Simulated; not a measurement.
## Infrared modes and screening in TeO₂ (P4_12_12)

Perturbation theory with PBEsol on the PBEsol cell, ground state and force constants on a 4×4×4 mesh. The values are computed, spin-unpolarised, and not measurements.

It is tetragonal, P4_12_12 (No. 92); a = 4.838 Å, c = 7.469 Å in the conventional setting, 14.57 Å³ an atom. Around Te lie 4 O at 1.91–2.14 Å; around O lie 2 Te at 1.91–2.14 Å.

```
Te O
1.0
     4.83801    0.00000    0.00000
     0.00000    4.83801    0.00000
     0.00000    0.00000    7.46947
Te O
4 8
Cartesian
  0.0998 0.0998 0.0000
  2.3192 2.5188 1.8674
  4.7382 4.7382 3.7347
  2.5188 2.3192 5.6021
  0.6855 1.2107 1.4408
  1.2083 3.1045 3.3082
  4.1525 3.6273 5.1756
  3.6297 1.7335 7.0430
  3.1045 1.2083 4.1613
  3.6273 4.1525 2.2939
  1.7335 3.6297 0.4265
  1.2107 0.6855 6.0286
```

Optical modes without the longitudinal term:
```json
{"ω (cm⁻¹)": "62", "degeneracy": "1", "IR intensity, summed over the level ((D/Å)²/amu)": "0.00"}
{"ω (cm⁻¹)": "90", "degeneracy": "1", "IR intensity, summed over the level ((D/Å)²/amu)": "7.18"}
{"ω (cm⁻¹)": "123", "degeneracy": "2", "IR intensity, summed over the level ((D/Å)²/amu)": "1.94"}
{"ω (cm⁻¹)": "128", "degeneracy": "1", "IR intensity, summed over the level ((D/Å)²/amu)": "0.00"}
{"ω (cm⁻¹)": "142", "degeneracy": "1", "IR intensity, summed over the level ((D/Å)²/amu)": "0.00"}
{"ω (cm⁻¹)": "142", "degeneracy": "1", "IR intensity, summed over the level ((D/Å)²/amu)": "0.00"}
{"ω (cm⁻¹)": "167", "degeneracy": "1", "IR intensity, summed over the level ((D/Å)²/amu)": "0.00"}
{"ω (cm⁻¹)": "171", "degeneracy": "2", "IR intensity, summed over the level ((D/Å)²/amu)": "41.76"}
{"ω (cm⁻¹)": "203", "degeneracy": "2", "IR intensity, summed over the level ((D/Å)²/amu)": "23.07"}
{"ω (cm⁻¹)": "213", "degeneracy": "1", "IR intensity, summed over the level ((D/Å)²/amu)": "0.00"}
{"ω (cm⁻¹)": "216", "degeneracy": "1", "IR intensity, summed over the level ((D/Å)²/amu)": "0.00"}
{"ω (cm⁻¹)": "258", "degeneracy": "1", "IR intensity, summed over the level ((D/Å)²/amu)": "8.30"}
{"ω (cm⁻¹)": "263", "degeneracy": "1", "IR intensity, summed over the level ((D/Å)²/amu)": "0.00"}
{"ω (cm⁻¹)": "279", "degeneracy": "2", "IR intensity, summed over the level ((D/Å)²/amu)": "62.55"}
{"ω (cm⁻¹)": "297", "degeneracy": "1", "IR intensity, summed over the level ((D/Å)²/amu)": "34.55"}
{"ω (cm⁻¹)": "315", "degeneracy": "2", "IR intensity, summed over the level ((D/Å)²/amu)": "0.25"}
{"ω (cm⁻¹)": "324", "degeneracy": "2", "IR intensity, summed over the level ((D/Å)²/amu)": "2.21"}
{"ω (cm⁻¹)": "373", "degeneracy": "1", "IR intensity, summed over the level ((D/Å)²/amu)": "0.00"}
{"ω (cm⁻¹)": "396", "degeneracy": "1", "IR intensity, summed over the level ((D/Å)²/amu)": "0.00"}
{"ω (cm⁻¹)": "529", "degeneracy": "1", "IR intensity, summed over the level ((D/Å)²/amu)": "94.17"}
{"ω (cm⁻¹)": "530", "degeneracy": "1", "IR intensity, summed over the level ((D/Å)²/amu)": "0.00"}
{"ω (cm⁻¹)": "593", "degeneracy": "2", "IR intensity, summed over the level ((D/Å)²/amu)": "82.26"}
{"ω (cm⁻¹)": "597", "degeneracy": "1", "IR intensity, summed over the level ((D/Å)²/amu)": "0.00"}
{"ω (cm⁻¹)": "710", "degeneracy": "2", "IR intensity, summed over the level ((D/Å)²/amu)": "18.73"}
{"ω (cm⁻¹)": "723", "degeneracy": "1", "IR intensity, summed over the level ((D/Å)²/amu)": "0.00"}
```

The zone-centre optical frequencies run from 62 to 723 cm⁻¹, none imaginary (the rest of the zone wasn't tested). With the long-range field the highest mode reaches 752 cm⁻¹. By the program's warning the force constants, and with them frequencies and ε⁰, aren't converged on this mesh. Of the real levels 12 are infrared active, the strongest at 529 cm⁻¹.

ε∞: 5.75 along x and y, 6.58 along z. With the ions relaxed, ε⁰ is 25.4 along x and y, 27.9 along z. Born charges, averaged over directions: Te +5.16, O -2.58 e.

For comparison, on the r2SCAN cell the mean ε∞ is 5.01 with r2SCAN (ground state on 4×4×4; least gap 3.43 eV), 5.39 with PBE (ground state on 4×4×4; least gap 3.04 eV).

Spin-orbit coupling is left out, which matters wherever the heavy atoms make up the band edges.

Timing: 8 timed runs behind this took 23 s to 3.4 min of wall time each (median 1.9 min), on 4 threads of Arm Neoverse V1. Among them: r2SCAN single point (12 atoms), 23 s; PBE band structure (12 atoms), 25 s; PBEsol relaxation (12 atoms), 79 s; r2SCAN relaxation (12 atoms), 2 min; PBE relaxation (12 atoms), 2.1 min; PBEsol phonon run, 3.2 min. Launch command: `dft run input.yaml --threads 4 --pin off --max-ram 7372MiB --backend cpu --events-out ev --progress --plain --runs-dir out`. Each time covers all that its run computed. The hosts were shared with other jobs. The program was a development build.
